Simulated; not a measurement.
Here is a calculation.

File input:

```
crystal:
  lattice:
    - [3.192, 0.0, 0.0]
    - [0.0, 3.192, 0.0]
    - [0.0, 0.0, 3.192]
  atoms:
    - { symbol: Pt, position: [0.0, 0.0, 0.0] }
    - { symbol: Ti, position: [0.5, 0.5, 0.5] }
hamiltonian:
  xc: { exchange: pbesol, correlation: pbesol, exx: { coeff: 0.25 } }
  pseudopotentials: { kind: paw }
kpoints:
  mp_grid: { grid: [4, 4, 4] }
scf:
  occupations: { method: fermi_dirac, width: 0.05 }
output:
  forces: true
  stress: true
  eigenvalues: true
  write_density: true
  write_potential: true
  elf: true
  volumetric_format: npy
relax:
  f_tol: 0.01
  max_steps: 40
  cell: { stress_tol: 0.05 }
```

Question: Predict the relaxed volume.

Answer: 15.41 Å³/atom.

Question: What does it give for the band gap on the k mesh?

Answer: None (metal or under the smearing width).

Question: Estimate the relaxed cell.

Answer: a = 3.136 Å, b = 3.136 Å, c = 3.136 Å, α = 90.00°, β = 90.00°, γ = 90.00°.

The path:
```
step  energy change (eV)  largest force (eV/Å)  volume (Å³)
   1              0.0000                0.0000        32.52
   2             -0.0589                0.0000        31.10
   3             -0.0606                0.0000        30.83
   4             -0.0600                0.0000        30.83
```

Caveat: the k mesh is coarse (spacing up to 0.49 Å⁻¹), so the values aren't converged, least of all with exact exchange; the plane-wave basis is chosen anew once the cell has moved, so the energies of steps on either side of that aren't comparable; the PAW data sets come from PBE, with cores solved anew for the run's functional, which leaves a small shift of forces and pressure. The run has no spin-orbit coupling, so splittings on Pt are missing.

The PBEsol0 cell relaxation behind this (2 atoms in its input) needed 57 s (wall time) on one NVIDIA H100 GPU, with 2 threads of AMD EPYC 7R13 (Zen 3). The host was shared, so the time is rough. The program was a development build.
